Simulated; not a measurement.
**KH: frozen-core PAW against all-electron methods**

```
CELL_PARAMETERS angstrom
0.00000 2.85000 2.85000
2.85000 0.00000 2.85000
2.85000 2.85000 0.00000
ATOMIC_POSITIONS crystal
K 0.00000 0.00000 0.00000
H 0.50000 0.50000 0.50000
```

Atoms are numbered in the order listed.

The conventional cell has a = 5.700 Å, b = 5.700 Å, c = 5.700 Å, α = 90.00°, β = 90.00°, γ = 90.00°. Around K (atom 1) lie 6 H at 2.85 Å. H (atom 2) has 6 K at 2.85 Å as nearest neighbours.

The cell is COD entry 9008653, as deposited and not checked against the literature; nothing was relaxed.

Levels of theory: DFT, PBE, PAW with the program's default frozen-core files, scalar-relativistic; DFT, PBE, all-electron PAW with datasets made for the crystal, scalar-relativistic; DFT, PBE, all-electron LAPW, scalar-relativistic.

For PAW: a Γ-centred 7×7×7 k mesh, Fermi–Dirac smearing of 0.02 eV, cutoff 420 eV, no spin polarisation. The crystal-made all-electron datasets (AE datasets) take a cutoff of 220 eV at this cell. LAPW targets a basis error of 0.25 meV/atom. The runs share mesh, smearing and spin set-up. Plane-wave (PAW) pressures include the program's estimate of the Pulay term.

Stress and pressure are positive in compression.

Levels count from the top of the valence band.

| quantity | PAW | AE datasets | LAPW |
| --- | --- | --- | --- |
| pressure (GPa) | -0.02 | -0.02 | -0.02 |
| band gap (eV) | 3.433 | 3.433 | 3.433 |
| highest filled level at W (eV) | -0.135 | -0.135 | -0.135 |
| lowest empty level at W (eV) | 5.324 | 5.324 | 5.324 |
| highest filled level at X (eV) | -0.405 | -0.405 | -0.405 |
| lowest empty level at X (eV) | 5.363 | 5.362 | 5.362 |
| highest filled level at L (eV) | 0.000 | 0.000 | 0.000 |
| lowest empty level at L (eV) | 3.433 | 3.433 | 3.433 |

Run times: 3 timed runs behind this (inputs of 2 atoms) took 2.3 to 4.5 s of wall time each, on one thread of Intel Xeon 6975P-C (Granite Rapids). Launch command: `dft run input.yaml --threads 1 --pin off --max-ram 2048MiB --backend cpu --events-out ev --progress --plain --runs-dir out`. The hosts were shared, so the times are rough. The program was a development build.
